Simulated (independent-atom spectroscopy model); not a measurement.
Calculated: refractive index n = 1 − δ + i β from Henke atomic scattering factors, independent atoms; the tables cover 30 eV to 30 keV.

The intended calculation: MgTi₂O₄, density 4.02 g/cm³, photon energy 2293.2 eV.

Problem. This was typed. What does the program do?

```yaml
formula: Mg4Ti2O
density: 4.02   # g/cm3
photon_energy: 2293.2   # eV
```

Solution. It runs and returns δ = 1.522e-04, β = 1.734e-05. The atom counts were typed in reverse order, Mg₄Ti₂O for MgTi₂O₄. The sound input gives δ = 1.522e-04 and β = 1.218e-05.
